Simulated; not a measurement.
Take a crystal in which Tl has been replaced by Ga on all its sites, with the cell rescaled by a rough guess (in some cases also distorted within its space group) and nothing relaxed:

```
Ga Sb
1.0
     3.71114    0.00000    0.00000
     0.00000    3.71114    0.00000
     0.00000    0.00000    3.71114
Ga Sb
1 1
Direct
  0.00000 0.00000 0.00000
  0.50000 0.50000 0.50000
```

These are results of DFT PBE, scalar-relativistic, plane waves, PAW, not measurements.

Cutoff 420 eV; k points 12×12×12 on the computed 2-atom cell (Γ-centred); Gaussian smearing, width 0.10 eV; no spin polarisation.

(1) Will this cell want to expand or contract, and how hard?

(2) Is it a metal on this mesh?

(3) What is its energy against the elements in their standard states?

Spin-orbit coupling is left out, which matters for the bands of heavy elements.

Answers

(1) The pressure is -3.3 GPa (positive in compression), so the cell would contract.

(2) Yes, a band crosses the Fermi level.

(3) +0.154 eV/atom at this unrelaxed geometry, with the elements in the same functional.

This CsCl-type form isn't the usual stable structure of the compound.

Time and hardware: 3 timed runs behind this (inputs of 2 to 4 atoms) needed 18 to 28 s of wall time each, on one thread (processor not recorded). Among them: PBE single point, 19 s. The program was a development build.
